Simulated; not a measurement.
**LiH₆NO₆, one structure, two calculations**

Cell: a COD entry, ions relaxed with PBE at fixed cell.

Space group Cmcm (No. 63); a = 6.8018, b = 12.7132, c = 5.9990 Å.

```
site  Wyckoff  site symmetry       x       y       z
  Li       4a          2/m..  0.0000  0.0000  0.5000
  H3       8g            ..m  0.7113  0.9185  0.7500
  H7       8g            ..m  0.6932  0.0407  0.7500
 H11       8f            m..  0.5000  0.1858  0.6200
   N       4c            m2m  0.5000  0.7236  0.7500
 O17       8g            ..m  0.7906  0.9828  0.7500
 O21       8f            m..  0.5000  0.6760  0.5667
 O25       4c            m2m  0.5000  0.1388  0.7500
 O27       4c            m2m  0.5000  0.8242  0.7500
```

One atom of each set is listed; the run and its k-mesh use a cell of 28 atoms with edges of 7.21, 7.21, 6.00 Å.

First run. The numbers come from a DFT calculation (PBE, plane waves and PAW, scalar-relativistic, 420 eV cutoff, Γ-centred 4×4×4 k-points, Fermi–Dirac smearing 0.02 eV).

```csv
site,V_zz (10²¹ V/m²),η
Li,0.18,0.24
H3,3.75,0.12
H7,3.25,0.13
H11,3.67,0.09
N,-1.12,0.17
O17,-14.00,0.78
O21,20.7,0.85
O25,-13.31,0.79
O27,21.9,0.75
```

Second run. The same atoms and settings, except that the cutoff is 300 eV.

(1) Given the first result, estimate the second.

## Answers

(1) 

| site | V_zz | η | change of V_zz |
| --- | --- | --- | --- |
| Li | 0.20 | 0.19 | +0.02 |
| H3 | 3.62 | 0.12 | -0.13 |
| H7 | 3.14 | 0.14 | -0.11 |
| H11 | 3.55 | 0.10 | -0.12 |
| N | -1.35 | 0.07 | -0.23 |
| O17 | -13.49 | 0.78 | +0.51 |
| O21 | 20.1 | 0.83 | -0.56 |
| O25 | -12.75 | 0.79 | +0.56 |
| O27 | 21.3 | 0.73 | -0.68 |

The largest change of V_zz is on O27, from 21.9 to 21.3. In per cent, |V_zz| changes by -4 to -3 on H, +21 on N, -4 to -3 on O (all sites that start above 0.5).

With these PAW files V_zz is typically within 2 to 3 % of all-electron values, but misses above 10 % occur on Li. The lattice is static: at room temperature water may turn and average the couplings of its hydrogen. The entry's hydrogen positions were far off; the other atoms hardly move on relaxation.
For the second run: The largest force is 0.3 eV/Å, so the atoms aren't at the calculated equilibrium and relaxing them would move these values.

Cost: of two timed runs behind this (inputs of 28 atoms), the shorter took 25 s of wall time and the longer 3.9 min, on one thread of Arm Neoverse V1. Launch command: `dft run input.yaml --threads 1 --pin off --max-ram 3072MiB --backend cpu --events-out ev --progress --plain --runs-dir out`. The hosts were shared, so the times are rough. The program was a development build.
